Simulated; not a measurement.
TiCl$_{4}$ (space group P2_1/c) relaxed with several functionals (plane waves to 420 eV, scalar-relativistic PAW, no spin-orbit coupling, symmetry kept). The database cell has 29.62 Å³/atom; its temperature or method isn't stated, so the comparison with it is no error of the functional. No moments.

```tsv
functional	conventional cell	V (Å³/atom)	against the database cell (%)	gap on mesh (eV)	largest moment (μB)
PBE+D3(BJ)	a = 9.680 Å, b = 6.489 Å, c = 9.685 Å, α = 90.00°, β = 102.05°, γ = 90.00°	29.75	0.4	3.28	0.00
LDA	a = 9.236 Å, b = 6.201 Å, c = 9.250 Å, α = 90.00°, β = 102.46°, γ = 90.00°	25.87	-12.7	3.17	0.00
```

Cost: 2 runs of about 53 core-minutes in all, on Intel Xeon Processor @ 2.50GHz (Skylake/Cascade Lake) (shared hosts).